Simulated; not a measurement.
**Field gradients of Cu4SnP10 from run to run**

Cell of run 1: a computed structure from the Materials Project (it need not be an observed phase), taken as it stands.

```xyz
15
Lattice="3.6283 2.0948 5.9099 -3.6283 2.0948 5.9099 0.0000 -4.1896 5.9099" Properties=species:S:1:pos:R:3 pbc="T T T"
Cu    0.0000    0.0000    0.0120
Cu    1.8238    1.0530    9.5691
Cu    0.0000   -2.1059    9.5691
Cu   -1.8238    1.0530    9.5691
Sn    0.0000    0.0000    7.5778
P     0.0000    2.0492   14.7568
P     1.7747   -1.0246   14.7568
P     0.0000    0.0000   15.4842
P     0.0000    2.0656   12.5825
P     1.7572    1.0145   11.8083
P    -1.7747   -1.0246   14.7568
P     1.7889   -1.0328   12.5825
P    -1.7889   -1.0328   12.5825
P    -1.7572    1.0145   11.8083
P     0.0000   -2.0290   11.8083
```

Sites (sets of like atoms) are named by element and the number of their first atom in this list.

All runs are DFT with the program (plane waves and PAW, scalar-relativistic unless spin–orbit coupling is named, Γ-centred meshes, Fermi–Dirac smearing where given) in this cell.

Run 1: PBE, atoms as given; 420 eV, 6×6×6 k-points, smearing 0.05 eV.
Run 2: r2SCAN, atoms as given; 500 eV, 6×6×6 k-points, smearing 0.05 eV.
Run 3: PBE, gradients read without the response of the cores, atoms as given; 420 eV, 6×6×6 k-points, smearing 0.05 eV.

Problem. What does each run give, and what moves the gradients most?

Solution. 

```json
{"run": "1", "Cu2 V_zz (η)": "6.31 (0.27)", "Sn V_zz (η)": "-10.33 (0.00)", "P6 V_zz (η)": "-8.63 (0.74)", "P8 V_zz (η)": "-7.14 (0.00)", "P9 V_zz (η)": "-7.38 (0.16)"}
{"run": "2", "Cu2 V_zz (η)": "7.33 (0.25)", "Sn V_zz (η)": "-11.36 (0.00)", "P6 V_zz (η)": "-9.03 (0.75)", "P8 V_zz (η)": "-7.54 (0.00)", "P9 V_zz (η)": "-7.77 (0.15)"}
{"run": "3", "Cu2 V_zz (η)": "6.42 (0.26)", "Sn V_zz (η)": "-9.50 (0.00)", "P6 V_zz (η)": "-8.39 (0.74)", "P8 V_zz (η)": "-6.99 (0.00)", "P9 V_zz (η)": "-7.21 (0.16)"}
```

V_zz in 10²¹ V/m²; 5 of the 7 sets of like atoms are followed. Against run 1, the gradient tensors on these sites move by at most 1.03 in run 2 (Sn), 0.83 in run 3 (Sn). Taken one at a time, the functional (r2SCAN with its higher cutoff) moves the tensors on these sites by up to 1.03 (largest principal value of the change, on Sn), the response of the cores by 0.83 (Sn).

Semilocal functionals underestimate gradients at Cu(I) with two or three neighbours, in Cu₂O by a fifth to nearly a half. Without spin–orbit coupling (the program notes it for Sn) the gradients can shift by some per cent, and by up to a factor of two, as the program warns. With these PAW files V_zz is typically within 2 to 3 % of all-electron values, but misses above 10 % occur on Sn. In runs 1, 2, 3 the gap is small for the k-mesh or the smearing, and small gradients can still move by 0.1 × 10²¹ V/m² or more.

Run times: 3 timed runs behind this (inputs of 15 atoms) took 2.3 to 5 min of wall time each, on one thread of Arm Neoverse V1. Launch command: `dft run input.yaml --threads 1 --pin off --max-ram 2560MiB --backend cpu --events-out ev --progress --plain --runs-dir out`. The hosts were shared, and the program was a development build.
